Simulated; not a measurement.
## Run record: NiP₂

We look at NiP₂: an experimental structure (space group C2/c), with 6 atoms per cell. Source: COD entry 1537575; it may be a high-temperature, high-pressure or metastable form.

Level of theory: DFT, PBE+U, PAW, plane waves, scalar-relativistic (development build ahead of 0.2.0).

Input:

```yaml
crystal:
  lattice:
    - [3.183, -2.8075, 0.0]
    - [3.183, 2.8075, 0.0]
    - [-2.77813, 0.0, 4.89861]
  atoms:
    - { symbol: Ni, position: [0.5, 0.0, 0.0], spin: 2.0 }
    - { symbol: Ni, position: [0.0, 0.5, 0.5], spin: -2.0 }
    - { symbol: P, position: [0.9163, 0.6861, 0.1637] }
    - { symbol: P, position: [0.3139, 0.0837, 0.3363] }
    - { symbol: P, position: [0.0837, 0.3139, 0.8363] }
    - { symbol: P, position: [0.6861, 0.9163, 0.6637] }
magnetization:
  spin_polarized: true
hamiltonian:
  xc: pbe
  pseudopotentials: { kind: paw }
  hubbard: { sites: [{ species: Ni, l: d, u_eff: 6.2 }] }
basis:
  ecutwfc: 420
kpoints:
  mp_grid: { grid: [5, 5, 4] }
scf:
  occupations: { method: fermi_dirac, width: 0.05 }
  lower_state_search: "off"
output:
  forces: true
  stress: true
```

Program output, abridged:

```
Ni: projections on atomic orbitals take those of the free atom [Ne] 3s2 3p6 3d8 4s2, of charge +0.00 (hamiltonian.pseudopotentials.projection_atoms); the dataset's partial waves leave at most 1.6e-6 of an orbital's norm unspanned inside its sphere
P: projections on atomic orbitals take those of the free atom [Ne] 3s2 3p3, of charge +0.00 (hamiltonian.pseudopotentials.projection_atoms); the dataset's partial waves leave at most 1.0e-7 of an orbital's norm unspanned inside its sphere
Pseudopotentials: kind: paw
Pseudopotential: Ni, paw, valence charge 18, recommended cutoff 420 eV (normal), Ni.paw
Pseudopotential: P, paw, valence charge 5, recommended cutoff 420 eV (normal), P.paw
Functional definition: PBE
Crystal: 6 atoms, lattice volume = 87.551 Å³
Basis set: ecut = 420 eV, 1695 PW (Γ), exchange–correlation on 60×60×80 points (8 copies of the dense FFT grid, shifted against one another)
Bands: 36, of which v1, the nominal top of the filled ones, is band 28 counted from 1 (27 counted from 0)
Symmetry: 2 space group operations
Space group: P-1 (ITA 2), of the structure as read, at distance tolerance 4.4e-5 Å
Magnetic group: BNS 15.89 (UNI 96), of the structure as read, at distance tolerance 4.4e-5 Å
k-points: 51 of 100
Non-local potential: Ni, projectors of the file, l = 0: 3, l = 1: 2, l = 2: 3, l = 3: 1
Non-local potential: P, projectors of the file, l = 0: 2, l = 1: 2, l = 2: 2
Initial density: superposition of atomic densities (chi_scale 0.1, normalization cell)
Starting moments: Σ|m| = 4 μB on 2 of 6 sites
Starting magnetic order: altermagnet, d-wave, bulk spin-momentum locking; spin-degenerate plane through Γ normal to [1 -1 0] of the run's lattice
Initial wavefunctions: pseudopotential atomic-orbital guess
Functional: x = pbe(κ = 0.804, μ = 0.2195149727645171), c = pbe(β = 0.06672455060314922)
SCF iter   1: F=—  HF=-14698.388373 eV  |F-HF|=—  |Δ(HF+E_count)|=         —  Δρ=1.34e-1 (↑1.34e-1 ↓1.34e-1)  dr2=1.95e1  dr2_m=9.43e0  M=0.000 μB ∫|m|=1.101 μB  β_m=0.30  ethr=3.10e-3  ⟨swp⟩=7.3  Hψ=17237  notcnv=0  defer=10
preconditioner: auto → Resta (q_TF=auto, 2.532 Å⁻¹)  ε∞=8.0  [insulator: Δε(μ)=0.152 eV  Ē_g=9.518 eV  σ=0.050 eV  W_gap=0.61  n_scr=26 (ndim 8)  ℏωp=25.1 eV  f_vac=0.000  D(μ)=0.20/eV (n_scr^D=0)  ε∞_Penn≈8.0]
spin=Collinear: Resta preconditioning applied to the charge; magnetization (m = ρ↑ − ρ↓) channel mixes plain (no charge-response kernel on spin).
SCF iter   2: F=—  HF=-14697.501963 eV  |F-HF|=—  |Δ(HF+E_count)|=   8.86e-1  Δρ=9.59e-2 (↑9.59e-2 ↓9.59e-2)  dr2=1.68e0  dr2_m=6.49e0  M=0.000 μB ∫|m|=1.718 μB  β_m=0.30  ethr=3.10e-3  ⟨swp⟩=4.0  Hψ=8814  notcnv=0  defer=210
Mixer restart at iter 2: flushing history
spin-set hold released at iteration 2 (the charge has settled, or the pull on large starting moments outlasts its swing): the magnetisation degrees of freedom join the quasi-Newton model from the next iteration; the mixer history was flushed
SCF iter   3: F=—  HF=-14698.132483 eV  |F-HF|=—  |Δ(HF+E_count)|=   6.31e-1  Δρ=8.11e-2 (↑8.10e-2 ↓8.11e-2)  dr2=2.06e0  dr2_m=4.82e0  M=0.000 μB ∫|m|=1.302 μB  β_m=0.65  ethr=3.00e-3  ⟨swp⟩=2.5  Hψ=6519  notcnv=0  defer=200
SCF iter   4: F=—  HF=-14699.090958 eV  |F-HF|=—  |Δ(HF+E_count)|=   9.58e-1  Δρ=4.65e-2 (↑4.65e-2 ↓4.64e-2)  dr2=1.45e0  dr2_m=1.01e0  M=-0.000 μB ∫|m|=1.038 μB  β_m=0.82  ethr=3.00e-3  ⟨swp⟩=3.0  Hψ=6273  notcnv=0  defer=200
SCF iter   5: F=—  HF=-14699.283764 eV  |F-HF|=—  |Δ(HF+E_count)|=   1.93e-1  Δρ=1.96e-2 (↑1.95e-2 ↓1.96e-2)  dr2=9.67e-1  dr2_m=7.54e-3  M=0.000 μB ∫|m|=0.390 μB  β_m=0.91  ethr=2.60e-3  ⟨swp⟩=2.1  Hψ=6156  notcnv=0  defer=214
SCF iter   6: F=—  HF=-14699.211974 eV  |F-HF|=—  |Δ(HF+E_count)|=   7.18e-2  Δρ=5.21e-3 (↑5.21e-3 ↓5.18e-3)  dr2=6.42e-2  dr2_m=1.70e-3  M=-0.000 μB ∫|m|=0.199 μB  β_m=0.95  ethr=1.73e-3  ⟨swp⟩=2.4  Hψ=5369  notcnv=0  defer=212
SCF iter   7: F=—  HF=-14699.217252 eV  |F-HF|=—  |Δ(HF+E_count)|=   5.28e-3  Δρ=4.70e-3 (↑3.41e-3 ↓4.70e-3)  dr2=3.56e-2  dr2_m=1.79e-3  M=0.000 μB ∫|m|=0.190 μB  β_m=0.98  ethr=1.15e-4  ⟨swp⟩=2.7  Hψ=5147  notcnv=0  defer=208
SCF iter   8: F=—  HF=-14699.223234 eV  |F-HF|=—  |Δ(HF+E_count)|=   5.98e-3  Δρ=6.66e-3 (↑6.66e-3 ↓3.71e-3)  dr2=6.42e-2  dr2_m=2.11e-3  M=-0.000 μB ∫|m|=0.164 μB  β_m=0.69  ethr=6.36e-5  ⟨swp⟩=2.1  Hψ=5838  notcnv=0  defer=208
SCF iter   9: F=—  HF=-14699.218245 eV  |F-HF|=—  |Δ(HF+E_count)|=   4.99e-3  Δρ=1.93e-3 (↑1.93e-3 ↓1.72e-3)  dr2=2.05e-3  dr2_m=1.93e-3  M=-0.000 μB ∫|m|=0.100 μB  β_m=0.85  ethr=6.36e-5  ⟨swp⟩=2.0  Hψ=5478  notcnv=0  defer=208
SCF iter  10: F=—  HF=-14699.220033 eV  |F-HF|=—  |Δ(HF+E_count)|=   1.79e-3  Δρ=6.33e-4 (↑6.33e-4 ↓6.31e-4)  dr2=9.14e-4  dr2_m=9.87e-5  M=-0.000 μB ∫|m|=0.041 μB  β_m=0.92  ethr=3.65e-6  ⟨swp⟩=2.1  Hψ=5603  notcnv=0  defer=207
SCF iter  11: F=—  HF=-14699.220272 eV  |F-HF|=—  |Δ(HF+E_count)|=   2.39e-4  Δρ=7.32e-5 (↑7.18e-5 ↓7.32e-5)  dr2=1.52e-5  dr2_m=7.26e-7  M=-0.000 μB ∫|m|=0.005 μB  β_m=0.96  ethr=1.63e-6  ⟨swp⟩=2.0  Hψ=5360  notcnv=0  defer=207
SCF iter  12: F=—  HF=-14699.220286 eV  |F-HF|=—  |Δ(HF+E_count)|=   1.43e-5  Δρ=1.94e-5 (↑1.94e-5 ↓1.65e-5)  dr2=6.51e-7  dr2_m=6.03e-8  M=-0.000 μB ∫|m|=0.001 μB  β_m=0.98  ethr=2.72e-8  ⟨swp⟩=2.0  Hψ=6462  notcnv=0  defer=207
iter 13 did not close the SCF: its close was put off for a magnetic moment that had not settled (scf_convergence_deferred on its scf_iter line)
SCF iter  13: F=-14699.220287 eV  HF=-14699.220287 eV  |F-HF|=2.05e-8  |Δ(HF+E_count)|=   6.69e-7  Δρ=6.78e-6 (↑4.49e-6 ↓6.78e-6)  dr2=8.90e-8  dr2_m=4.73e-9  M=-0.000 μB ∫|m|=0.000 μB  β_m=0.99  ethr=1.79e-10  ⟨swp⟩=3.4  Hψ=15542  notcnv=0
iter 14 did not close the SCF: its close was put off for a magnetic moment that had not settled (scf_convergence_deferred on its scf_iter line)
SCF iter  14: F=-14699.220287 eV  HF=-14699.220287 eV  |F-HF|=2.17e-9  |Δ(HF+E_count)|=   3.29e-8  Δρ=1.58e-6 (↑1.58e-6 ↓1.48e-6)  dr2=5.94e-9  dr2_m=3.96e-10  M=-0.000 μB ∫|m|=0.000 μB  β_m=1.00  ethr=1.59e-10  ⟨swp⟩=2.2  Hψ=11936  notcnv=0
iter 15 did not close the SCF: its close was put off for a magnetic moment that had not settled (scf_convergence_deferred on its scf_iter line)
SCF iter  15: F=-14699.220287 eV  HF=-14699.220287 eV  |F-HF|=1.62e-9  |Δ(HF+E_count)|=   2.49e-9  Δρ=9.50e-7 (↑9.50e-7 ↓8.02e-7)  dr2=1.78e-9  dr2_m=6.01e-11  M=-0.000 μB ∫|m|=0.000 μB  β_m=1.00  ethr=1.06e-11  ⟨swp⟩=2.0  Hψ=9504  notcnv=0
SCF iter  16: F=-14699.220287 eV  HF=-14699.220287 eV  |F-HF|=1.98e-10  |Δ(HF+E_count)|=  1.29e-10  Δρ=3.28e-7 (↑3.28e-7 ↓3.12e-7)  dr2=2.19e-10  dr2_m=9.61e-12  M=-0.000 μB ∫|m|=0.000 μB  ethr=3.17e-12  ⟨swp⟩=1.0  Hψ=8744  notcnv=0
WARN: the starting moments were not kept: the SCF closed with an absolute magnetisation of 8.9e-6 μB, where they sum to 4 μB in size (2 sites). That is at most 0.1 of that sum. Measured as dr2_m measures the in/out step, that magnetisation stands 4.0e-11 eV from none, at or under the dr2_threshold of 1.0e-7 eV: it is no larger than a step whose dr2_m would equal this threshold. The system may hold no moment; this SCF shows only that its start led to no more than that. [...]
SCF 1 converged in 16 iterations: F = -14699.220287 eV  dr2 = 2.19e-10
  greatest PAW one-centre occupation: 1.002 electrons in one spin orbital (limit 2), on the Ni atom at site 1 (counted from 0), in its partial waves of l = 1
SCF converged after 16 iterations
Magnetization: -0.0000 μB (28.0000 up, 28.0000 down)
Absolute magnetization: 0.0000 μB (∫|ρ↑−ρ↓|, with the PAW one-centre terms)
Spin contamination: 0.0000 ħ² per cell (⟨S²⟩ above its minimum at these occupations)
Per-site moments (μB) at R_I (Å): [(5.4422e-8, 0.9095), (-2.8306e-6, 0.9095), (3.8388e-7, 0.9095), (3.6869e-7, 0.9095), (3.8388e-7, 0.9095), (3.6869e-7, 0.9095)]
Free energy (F): -14699.220287 eV
Harris-Foulkes:  -14699.220287 eV  (|F-HF|=1.98e-10)
Internal energy: -14699.220283 eV  (E = F + TS)
E sigma→0 (E₀):  -14699.220285 eV
Entropy (-TS):   -0.000004 eV (-0.001 meV/atom)
Fermi energy:    10.984942 eV
--- Per-component energies (eV) ---
  E_band       = -737.952633
  E_kinetic    = 861.513799
  E_local      = -10104.672125  (includes V_loc(G=0)·N_el)
  E_nonlocal   = 1417.915211
  E_hartree    = 4350.967477
  E_xc         = -419.014371
  E_vxc        = -466.480429  (∫ρ·V_xc dr)
  E_hubbard    = 4.862055  (on-site DFT+U / exact-exchange correction)
  E_vhub       = -46.043076  (the Hubbard potential's part of the band-sum identity)
  E_paw        = -5548.581526  (= ΣΔE_a)
  E_vpaw       = -1102.120758  (= ΣTr[D̂ρ^β])
  E_aug_tail   = 0.001064  (compensation charges beyond the density's cutoff)
  E_ewald      = -5262.211866
  E_smearing   = -0.000004  (= −TS)
  E_closure    = 0.000000  (closes the sum)
  Σ components = -14699.220287   (vs F -14699.220287, Δ=0.00e0)
--- Forces (eV/Å), atoms counted from 1 ---
  atom   1  Ni     0.00000000     0.00000000     0.00000000
  atom   2  Ni     0.00000000     0.00000000     0.00000000
  atom   3  P      0.07197986    -0.00438241     0.03585822
  atom   4  P     -0.07198023    -0.00437979    -0.03585600
  atom   5  P     -0.07197986     0.00438241    -0.03585822
  atom   6  P      0.07198023     0.00437979     0.03585600
  max |Σ_I F_I| component: 0.00e0 eV/Å
--- Stress (GPa, compression-positive) ---
        2.942644       0.000002       0.419498
        0.000002       2.470080       0.000001
        0.419498       0.000001       2.767357
  P = ⅓ Tr σ = 2.7267 GPa (27.267 kbar)
```

The log names the space group P-1, not the crystal's C2/c, as the starting moments make like atoms unequal.

The program warns that the starting moments weren't kept.

The run took 42 s on 2 threads of x86-64 server CPU, on a shared host, peak memory 0.65 GiB.
